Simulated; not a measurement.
NiTe2 (Melonite):

```
Te Ni
1.0
     3.86100    0.00000    0.00000
    -1.93050    3.34372    0.00000
     0.00000    0.00000    5.29700
Te Ni
2 1
Cartesian
  1.9305 1.1146 3.9727
  0.0000 2.2291 1.3242
  0.0000 0.0000 0.0000
```

Base run:

```yaml
Program: an electronic-structure code
Functional: PBEsol
Potentials_or_basis: built-in PAW
Cutoff: "420 eV (not typed: the program's choice for these potentials)"
k_mesh: 8 × 8 × 5
Occupations: fermi-dirac, width 0.05 eV
Spin: collinear spin, ferromagnetic start
Starting_moments: "[0.0, 0.0, 1.0] μB"
Hubbard_terms: Ni d U = 5 eV
```

Its results: band gap on the k mesh none (metal or under the smearing width); pressure -3.2 GPa; net moment 0.27 μB per cell; largest force 0.211 eV/Å.

Problem. The run is repeated on the same cell with these changes: hubbard terms from Ni d U = 5 eV to Ni d U = 2 eV. What comes out?

Solution. Band gap on the k mesh none (metal or under the smearing width); pressure -3.3 GPa; net moment 0.00 μB per cell; largest force 0.220 eV/Å.

Caveats: the magnetic or orbital state may not be the lowest; spin-orbit coupling is left out, which moves the levels of the heavy elements; the PAW data sets come from PBE, with cores solved anew for the run's functional, which leaves a small shift of forces and pressure; the U is typed as a test and isn't derived for this compound; the starting moments weren't kept (some runs).

Of two timed runs behind this (PBEsol+U band structure; inputs of 3 atoms), the shorter took 26 s of wall time and the longer 33 s, on 2 threads of Intel Xeon Platinum 8259CL (Skylake/Cascade Lake). Launch command: `dft run input.yaml --threads 2 --pin off --max-ram 5632MiB --backend cpu --events-out ev --progress --plain --runs-dir out`. The hosts were shared, so the times are rough. The program was a development build.
